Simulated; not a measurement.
A surface is cut from this relaxed crystal of WN2:

```
CELL_PARAMETERS angstrom
1.50890 0.87116 5.71772
-1.50890 0.87116 5.71772
0.00000 -1.74233 5.71772
ATOMIC_POSITIONS crystal
W 0.00000 0.00000 0.00000
N 0.27272 0.27272 0.27272
N 0.72728 0.72728 0.72728
```

Miller indices refer to the conventional cell of R-3m (No. 166), a = 3.018 Å, b = 3.018 Å, c = 17.153 Å, α = 90.00°, β = 90.00°, γ = 120.00°. The bulk's gap is 0.27 eV.

The (110) slab of 7 planes, 9.1 Å thick with 15 Å of vacuum as cut; outer planes WN2 (top) and WN2 (bottom).

Method: DFT PBE, scalar-relativistic, plane waves, PAW. Plane waves to 420 eV, a k mesh through Γ of 7×6×1 on the computed 21-atom cell and Gaussian smearing (0.05 eV); no spin polarisation. A dipole correction removes the field between periodic images along c.

With the atoms at the bulk's places:

| Quantity | Value |
| --- | --- |
| Surface energy (mean of both faces) | 1.99 J/m² |
| Gap of the slab on the mesh | 16 meV |
| Bulk valence band top under the vacuum level | 4.98 eV |
| Bulk conduction band bottom under the vacuum level | 4.71 eV |

Task: What changes when all atoms relax?

Result: The energy falls by 1.264 J/m² a face, and the largest move is 0.36 Å.

| Item | Value |
| --- | --- |
| Surface energy (mean of both faces) | 0.72 J/m² |
| Gap of the slab on the mesh | 0.66 eV |
| Bulk valence band top under the vacuum level | 5.61 eV |
| Bulk conduction band bottom under the vacuum level | 5.33 eV |

```tsv
plane (bottom to top)	atoms	spacing to next, bulk (Å)	relaxed (Å)	change (%)	rumpling (Å)
1	WN2	1.509	1.351	-10.5	0.349
2	WN2	1.509	1.698	+12.5	0.289
3	WN2	1.509	1.488	-1.4	0.121
4	WN2	1.509	1.488	-1.4	0.000
5	WN2	1.509	1.698	+12.5	0.121
6	WN2	1.509	1.351	-10.4	0.289
7	WN2				0.349
```

Slabs this thin can still miss converged surface energies by a few hundredths of a J/m² and work functions by about a tenth of an eV.

Spin-orbit coupling is left out, which matters for the bands of heavy elements. An odd k mesh misses the midpoints of the zone's edges, so a slab's gap and band edges read on it can be off. A slab's gap narrower than the smearing isn't settled. Gaps are read on the k points sampled, so a band crossing between them can be missed.

γ = (E_slab − N·E_bulk)/2A = 2.699 eV / (2 × 29.89 Å²) = 45.2 meV/Å² = 0.72 J/m², with N = 21 atoms. The cut crosses 4 bonds a cell (neighbours within 10 % of the shortest distances), so each costs 0.67 eV on this count. The top two spacings change in opposite senses (-10.4 and +12.5 %). The top plane, flat in the bulk, buckles with N 0.35 Å above W: the anion outward, the common sense of rumpling on ionic faces.

Cutting across the N–W–N layers leaves each outer W with four of its six N neighbours, and relaxation recovers well over half of the cost of the unrelaxed cut. In the formal limit W is d0 and N a nitride ion, so the remaining W–N bonds can probably shorten and gain π character through N 2p donation into empty W 5d orbitals. The 0.67 eV per cut bond is therefore a net cost after rebonding, not a W–N bond strength.

Outward displacement of the more electronegative N adds a surface dipole that raises the vacuum level relative to the bulk bands, in line with the deeper band edges. The relaxed slab's gap of 0.66 eV exceeds the bulk's 0.27 eV, which suggests that rebonding moves edge states out of the gap, with confinement and distortion of the slab widening it further. The +12.5 % second spacing shows that the response isn't confined to the outer plane. Whether a reconstruction with a larger surface cell would lower the energy further remains open.

Wall-clock times, where recorded: PBE single point (2 runs, 3 to 21 atoms), 6 to 53 s each; PBE cell relaxation (3 atoms), 50 s; PBE relaxation (21 atoms), 10 min. They ran on 4 threads of Arm Neoverse V1. Launch command: `dft run input.yaml --threads 4 --pin off --max-ram 9216MiB --backend cpu --events-out ev --progress --plain --runs-dir out`. The times give a sense of scale, and aren't a controlled comparison. The hosts were shared, so the times are rough. The program was a development build.
